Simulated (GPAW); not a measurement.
# Cu2O (Cuprite): equation of state with AM05

**What was measured.**

“Phonons, Nature of Bonding and Their Relation to Anomalous Thermal Expansion Behavior of M2O (M=Au, Ag, Cu)”, 2013, arxiv:1311.4701 quotes, for a bulk crystal of Cu2O: bulk modulus 112 GPa.

Cu2O (Cuprite):

```
Cu O
1.0
     4.26000    0.00000    0.00000
     0.00000    4.26000    0.00000
     0.00000    0.00000    4.26000
Cu O
4 2
Cartesian
  3.1950 1.0650 3.1950
  1.0650 1.0650 1.0650
  1.0650 3.1950 3.1950
  3.1950 3.1950 1.0650
  2.1300 2.1300 2.1300
  0.0000 0.0000 0.0000
```

```
Program             : GPAW 26.7.0
Task                : equation of state
Functional          : AM05
Potentials or basis : PAW data sets generated in the run's folder for this functional
Cutoff              : 800 eV
Basis               : pw
k mesh              : 5 × 5 × 5
Occupations         : fermi-dirac, width 0.05 eV
Spin                : no spin polarisation
```

| Property | Result |
| --- | --- |
| Equilibrium volume | 12.94 Å³/atom |
| Bulk modulus | 124 GPa |
| Pressure derivative of the bulk modulus | 4.7 (rough: it moves with the points fitted) |

Energy against volume, from the lowest point:
| volume (Å³/atom) | energy (meV/atom) |
| --- | --- |
| 12.112 | 23.02 |
| 12.369 | 10.45 |
| 12.627 | 2.98 |
| 12.885 | 0.00 |
| 13.142 | 1.09 |
| 13.400 | 5.96 |
| 13.658 | 13.86 |

Wall time 3.8 min on 1 thread of Intel(R) Xeon(R) Platinum 8488C (Sapphire Rapids), with other jobs on the host, peak memory 0.37 GiB.

Against the measured bulk modulus of Cu2O, 112 GPa (quoted in “Phonons, Nature of Bonding and Their Relation to Anomalous Thermal Expansion Behavior of M2O (M=Au, Ag, Cu)”, 2013, arxiv:1311.4701), the calculated 124 GPa is off by +10.5 %. The fit is for a static lattice scaled at fixed shape and fixed fractional positions.

Caveat: with these Cu and Au data sets, volumes or pressures lay over 1.5 % or 2 GPa off other programs in two to four cells of ten; the run has no spin polarisation.
